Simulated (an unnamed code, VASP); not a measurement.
# H2: VASP beside the unnamed code

The input INCAR:

```
PREC     = Accurate       # precision mode
ENCUT    = 520            # plane-wave cutoff, eV
EDIFF    = 1E-6           # SCF threshold, eV
ISMEAR   = 0              # smearing method
SIGMA    = 0.01           # smearing width, eV
LREAL    = F              # projectors in reciprocal space
LASPH    = T              # aspherical terms in the spheres
NELM     = 60             # most SCF steps
ALGO     = Normal         # electronic algorithm
ISIF     = 2              # what is computed and relaxed
LWAVE    = F              # write WAVECAR
LCHARG   = F              # write CHGCAR
GGA      = PE             # functional
IVDW     = 12             # dispersion correction
NBANDS   = 8              # bands
```

KPOINTS

```
Automatic mesh
0
Gamma
  1 1 1
```

POSCAR

```
H
1.0
    9.0000000000      0.0000000000      0.0000000000
    0.0000000000      9.8000000000      0.0000000000
    0.0000000000      0.0000000000      9.8000000000
H
2
Direct
    0.5000000000      0.4686500875      0.4779774446
    0.5000000000      0.5313499125      0.5220225554
```

Input for the unnamed code:

```yaml
crystal:
  lattice:
    - [9.0, 0.0, 0.0]
    - [0.0, 9.8, 0.0]
    - [0.0, 0.0, 9.8]
  atoms:
    - { symbol: H, position: [0.5, 0.4686500875, 0.4779774446] }
    - { symbol: H, position: [0.5, 0.5313499125, 0.5220225554] }
basis:
  ecutwfc: 420
kpoints:
  mp_grid: { grid: [1, 1, 1] }
hamiltonian:
  xc: pbe
  dispersion: d3bj
scf:
  occupations: { method: gaussian, width: 0.01 }
output:
  forces: true
  eigenvalues: true
```

Alike in both runs: task single point; functional PBE; dispersion D3(BJ); k mesh 1 × 1 × 1; occupations gaussian, width 0.01 eV; no spin polarisation.

```csv
,VASP,unnamed code
version,VASP 6.6.1,unnamed code
potentials or method,"VASP PAW PBE potentials, release 64 (H)","scalar-relativistic, plane waves, PAW"
plane-wave cutoff (eV),520,420
valence electrons in the cell,2,2
```

```csv
,VASP,unnamed code,unnamed code less VASP
gap on the k mesh at the Fermi level (eV),10.11,10.11,-0.004
least direct gap on the mesh (eV),10.11,10.11,-0.004
rms of the force components (eV/Å),0.019,0.012,-0.0068
```

Atom by atom the forces differ by 0.007 eV/Å (rms over components).

PBE gaps usually lie below the measured ones, often by a third to a half.

Run times:

|  | VASP | unnamed code |
| --- | --- | --- |
| wall time | not given | 1.2 s |
| run on | 1 core | 2 threads |
| processor | Intel Xeon 6975P-C (Granite Rapids) | Arm Neoverse V2 |
| launch command | `mpirun -np 1 vasp_gam > vasp.out` | `dft run input.yaml --threads 2 --pin off --max-ram 5120MiB --backend cpu --events-out ev --progress --plain --runs-dir out` |

Each time is that of a single run on a shared host, so it is rough. A time includes anything else that the run computed. The unnamed code was a development build. These times show the scale of the cost.
